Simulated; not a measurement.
Sr2SnO4 (started from an entry of an open crystallographic database) at its r2SCAN geometry, run at 2 levels of theory. (Simulation; spin polarisation is off.)

The r2SCAN input:
```yaml
crystal:
  lattice:
    - [-2.0284066689, 2.0284066689, 6.3112616017]
    - [2.0284066689, -2.0284066689, 6.3112616017]
    - [2.0284066689, 2.0284066689, -6.3112616017]
  atoms:
    - { symbol: Sr, position: [0.3536833325, 0.3536833325, 0.0] }
    - { symbol: Sr, position: [0.6463166675, 0.6463166675, 0.0] }
    - { symbol: Sn, position: [0.0, 0.0, 0.0] }
    - { symbol: O, position: [0.1633164038, 0.1633164038, 0.0] }
    - { symbol: O, position: [0.8366835962, 0.8366835962, 0.0] }
    - { symbol: O, position: [0.0, 0.5, 0.5] }
    - { symbol: O, position: [0.5, 0.0, 0.5] }
kpoints:
  mp_grid: { grid: [8, 8, 8] }
  band_path:
    path:
      - [0.0, 0.0, 0.0]
      - [0.0, 0.0, 0.5]
      - [0.25, 0.25, 0.25]
      - [0.0, 0.5, 0.0]
      - [0.5, 0.5, -0.5]
      - [0.2758236546, 0.7241763454, -0.2758236546]
      - [-0.2758236546, 0.2758236546, 0.2758236546]
      - [-0.0516473092, 0.0516473092, 0.5]
      - [0.5, 0.5, -0.0516473092]
    npoints: 1
hamiltonian:
  xc: r2scan
scf:
  occupations: { method: fixed }
  n_extra_bands: 5
output:
  forces: true
  stress: true
  eigenvalues: true
  write_density: true
  write_potential: true
  elf: true
  volumetric_format: npy
```

Main results, then, where recorded, the levels near the gap in eV from the Fermi energy (columns number the bands from 0), one row a point of the path (Γ, X, P, N, M, S, S₀, R, G):
```
Crystal: 7 atoms, lattice volume = 103.869 Å³
Symmetry: 16 space group operations
Space group: I4/mmm (ITA 139)
```
```
Basis set: ecut = 500 eV, 2687 PW (Γ), FFT grids on a1−a2, a2, a1+a3
Bands: 34, of which v1, the nominal top of the filled ones, is band 29 counted from 1 (28 counted from 0)
k-points: 59 of 512
Free energy (F): -15431.266031 eV
Fermi energy:    8.248617 eV
--- Forces (eV/Å), atoms counted from 1 ---
  atom   1  Sr      0.00000      0.00000      0.00034
  atom   2  Sr      0.00000      0.00000    -0.00034
  atom   3  Sn      0.00000      0.00000      0.00000
  atom   4  O       0.00000      0.00000      0.00162
  atom   5  O       0.00000      0.00000    -0.00162
  atom   6  O       0.00000      0.00000      0.00000
  atom   7  O       0.00000      0.00000      0.00000
--- Stress (GPa, compression-positive) ---
        0.002864       0.000000       0.000000
        0.000000       0.002864       0.000000
        0.000000       0.000000       0.013280
  P = ⅓ Tr σ = 0.0063 GPa (0.063 kbar)
```
```tsv
band_26	band_27	band_28	band_29	band_30	band_31
-0.716	-0.378	-0.378	3.582	5.474	5.822
-0.451	-0.419	0.000	5.736	6.889	7.011
-0.419	-0.258	-0.258	6.192	6.192	6.887
-0.832	-0.571	-0.284	6.790	6.904	7.217
-0.583	-0.525	-0.525	4.415	4.978	5.642
-0.817	-0.483	-0.271	6.528	7.054	7.056
-0.817	-0.483	-0.271	6.528	7.054	7.056
-0.469	-0.444	-0.007	5.826	6.720	7.247
-0.469	-0.444	-0.007	5.826	6.720	7.247
```

r2SCAN gives an indirect gap of 3.58 eV, from X to Γ; the least direct gap is 3.96 eV at Γ.

Task: In the first input these blocks are replaced (the band path and keys that only write files left aside):
```yaml
kpoints:
  mp_grid: { grid: [6, 6, 6] }
hamiltonian:
  xc: pbe0
```
What comes out?

Result:
```
Basis set: ecut = 420 eV, 2009 PW (Γ), FFT grids on a1+a3, a2+a3, a3
Bands: 34, of which v1, the nominal top of the filled ones, is band 29 counted from 1 (28 counted from 0)
k-points: 30 of 216
Exchange kernel: α = 0.2500, full range, Wigner–Seitz truncation, v(0) = 26726.5085 eV·Å³, q-mesh 6×6×6
hybrid outer 1: dexx = +3.512e-2 eV, tail = 1.01e-4 eV
hybrid outer 2: dexx = +2.005e-6 eV, tail = 5.76e-8 eV, Δε = 3.74e-3 eV, ΔF = 9.17e-3 eV/Å
hybrid outer 3: dexx = +1.954e-9 eV, tail = 1.02e-9 eV, Δε = 5.78e-5 eV, ΔF = 4.67e-5 eV/Å
Free energy (F): -15396.863094 eV
Fermi energy:    7.084174 eV
--- Forces (eV/Å), atoms counted from 1 ---
  atom   1  Sr      0.00000      0.00000    -0.02634
  atom   2  Sr      0.00000      0.00000      0.02634
  atom   3  Sn      0.00000      0.00000      0.00000
  atom   4  O       0.00000      0.00000    -0.08709
  atom   5  O       0.00000      0.00000      0.08709
  atom   6  O       0.00000      0.00000      0.00000
  atom   7  O       0.00000      0.00000      0.00000
--- Stress (GPa, compression-positive) ---
       -0.466588       0.000000       0.000000
        0.000000      -0.466588       0.000000
        0.000000       0.000000      -1.134010
  P = ⅓ Tr σ = -0.6891 GPa (-6.891 kbar)
```
```tsv
band_26	band_27	band_28	band_29	band_30	band_31
-0.700	-0.378	-0.378	5.235	7.193	7.642
-0.457	-0.381	0.000	7.486	8.667	8.856
-0.442	-0.271	-0.271	7.964	7.964	8.669
-0.867	-0.504	-0.306	8.631	8.736	9.180
-0.602	-0.555	-0.555	6.190	6.763	7.316
-0.853	-0.408	-0.296	8.356	8.877	8.989
-0.853	-0.408	-0.296	8.356	8.877	8.989
-0.504	-0.377	-0.008	7.582	8.504	9.087
-0.504	-0.377	-0.008	7.582	8.504	9.087
```
The PBE0 gap is indirect, 5.24 eV (X to Γ), below the direct gap of 5.61 eV at Γ. With the atoms held, the mean pressure is -0.7 GPa (compression positive). (The program warns that its thresholds are loose for a hybrid's stress.)

Small level splittings and stresses of the hybrids carry the error of their coarser meshes.

Totals of different functionals can't be compared.

No spin-orbit coupling is included; it can move band edges with weight on the heavy atoms by tenths of an eV.

Wall times with 7 atoms in the input: PBE band structure, 8.5 s on 2 threads; r2SCAN single point, 15 s on 2 threads; PBE relaxation, 57 s on 2 threads; r2SCAN relaxation, 58 s on 2 threads; PBE0 single point, 2.9 min on one NVIDIA H100 GPU, with 2 threads. They ran on 2 threads of AMD EPYC 7R13 (Zen 3), plus one NVIDIA H100 GPU for one of the runs. The times give a sense of scale, and aren't a controlled comparison. The hosts were shared with other jobs. The program was a development build.
